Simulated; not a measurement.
## In2Ag: competing structures

The calculation used an electronic-structure code, DFT PBE, scalar-relativistic, plane waves, PAW. All cells share a 420 eV cutoff and Γ-centred k meshes spaced at most 0.3 Å⁻¹ (0.19 for metals, 2π included).

These are static lattice energies at zero pressure. The comparison covers the computed candidates alone. The k mesh leaves about 4 meV/atom of noise in metals. No run is spin-polarised.

```json
{"#": "1", "started from": "database cell", "space group": "I4/mcm (No. 140)", "atoms": "6", "V (Å³/atom)": "23.4", "ΔE (meV/atom)": "0", "gap on mesh (eV)": "0.00"}
{"#": "2", "started from": "MoSi2 (C11b) type, changed", "space group": "I4/mmm (No. 139)", "atoms": "3", "V (Å³/atom)": "23.5", "ΔE (meV/atom)": "47", "gap on mesh (eV)": "0.00"}
{"#": "3", "started from": "AlB2 type, changed", "space group": "P6/mmm (No. 191)", "atoms": "3", "V (Å³/atom)": "24.1", "ΔE (meV/atom)": "159", "gap on mesh (eV)": "0.00"}
```

The lowest structure: Space group I4/mcm (No. 140), tetragonal, a = 6.947 Å, c = 5.818 Å. In has 4 Ag at 3.00 Å, 1 In at 3.05 Å and 10 In at 3.45–3.71 Å; around Ag lie 2 Ag at 2.91 Å and 8 In at 3.00 Å. Its energy against the elements is -0.03 eV/atom. Formation energies are uncorrected and refer to the lowest elemental structures computed at the same level.

Space group I4/mcm (No. 140). a = 6.947 Å, b = 6.947 Å, c = 5.818 Å, α = 90.00°, β = 90.00°, γ = 90.00°
```tsv
atom	site	symmetry	x	y	z
In	8h	m.2m	0.6552	0.1552	0.0000
Ag	4a	422	0.0000	0.0000	0.7500
```

The second: Space group I4/mmm (No. 139), tetragonal, a = 3.280 Å, c = 13.108 Å. Around In lie 4 Ag at 3.06 Å and 8 In at 3.28–3.45 Å; around Ag lie 8 In at 3.06 Å and 4 Ag at 3.28 Å.

Time and hardware: 8 of the runs behind this took 4.6 s to 13 min of wall time each (median 80 s), on one thread of various AMD EPYC, Arm Neoverse and Intel Xeon processors (where recorded). Launch command of the longest: `dft run input.yaml --threads 1 --pin off --max-ram 2560MiB --backend cpu --events-out ev --progress --plain --runs-dir out`. Some hosts were shared, so the times are rough. The program was a development build.
